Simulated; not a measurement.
The calculation used DFT PBE, scalar-relativistic, plane waves, PAW.

Settings: cutoff 420 eV, Γ-centred mesh 10×10×10 on the computed 4-atom cell, Gaussian smearing of 0.10 eV; no spin polarisation.

```xyz
4
Lattice="0.0000 3.1106 3.1106 3.1106 0.0000 3.1106 3.1106 3.1106 0.0000" Properties=species:S:1:pos:R:3 pbc="T T T"
Li    3.1106    3.1106    3.1106
Li    4.6659    4.6659    4.6659
Si    1.6003    1.5553    1.5553
Si    0.0000    0.0000    0.0000
```

Question: Is this geometry at equilibrium? Which atom feels the largest force?

Answer: It isn't. Atom 3 (Si) feels (-0.05, 0.00, 0.00) eV/Å, 0.055 eV/Å in size.

Question: Give all forces and the stress.

Answer:
```
atom Fx Fy Fz
 Li1   0.050  0.000  0.000
 Li2  -0.002  0.000  0.000
 Si3  -0.055  0.000  0.000
 Si4   0.007  0.000  0.000
```
Stress (GPa, compression positive):
```
0.22 0.00 0.00
0.00 0.11 0.47
0.00 0.47 0.11
```

Time and hardware: the PBE single point behind this (4 atoms in its input) took 30 s of wall time on one thread (processor not recorded). The program was a development build.
